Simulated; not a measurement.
**KCl (Pm-3m): a single-point run**

Wanted: a converged single-point run for KCl (Pm-3m), and a check of what comes out. The structure is shown as the input types it.

Program: an electronic-structure code. Level of theory: DFT PBE, scalar-relativistic, plane waves, PAW. These are calculated values, not measurements.

## Step 1: The system as given

Symmetry: Pm-3m, No. 221, cubic system. The conventional cell has a = 3.835 Å, b = 3.835 Å, c = 3.835 Å, α = 90.00°, β = 90.00°, γ = 90.00°. K (site symmetry m-3m) is surrounded by 8 Cl at 3.32 Å. Around Cl (site symmetry m-3m) lie 8 K at 3.32 Å.

Structure file:

```
K Cl
1.0
     3.83542    0.00000    0.00000
     0.00000    3.83542    0.00000
     0.00000    0.00000    3.83542
K Cl
1 1
Direct
  0.00000 0.00000 0.00000
  0.50000 0.50000 0.50000
```

## Step 2: Running it

The input, input.yaml:

```yaml
crystal:
  lattice:
    - [3.8354233874, 0.0, 0.0]
    - [0.0, 3.8354233874, 0.0]
    - [0.0, 0.0, 3.8354233874]
  atoms:
    - { symbol: K, position: [0.0, 0.0, 0.0] }
    - { symbol: Cl, position: [0.5, 0.5, 0.5] }
basis:
  ecutwfc: 420
  ecutrho_ratio: 4
kpoints:
  mp_grid: { grid: [10, 10, 10] }
hamiltonian:
  xc: pbe
scf:
  occupations: { method: gaussian, width: 0.05 }
  convergence: { dr2_threshold: 1.0e-20 }
  max_iter: 100
output:
  forces: true
  stress: true
```

Run with:

```console
dft run input.yaml --threads 2 --pin off --max-ram 2662MiB --backend cpu --events-out ev --progress --plain --runs-dir out
```

Q: Will this input give a usable result? If not, why, and what should change?

This run ends as converged. That alone doesn't make the input a sound one.

Look at the input: scf.convergence.dr2_threshold is 1.0e-20. What could go wrong: threshold needlessly tight. Once met, so tight a threshold does no harm; it costs cycles.

Run again and compare: delete scf.convergence.dr2_threshold (the default then holds).
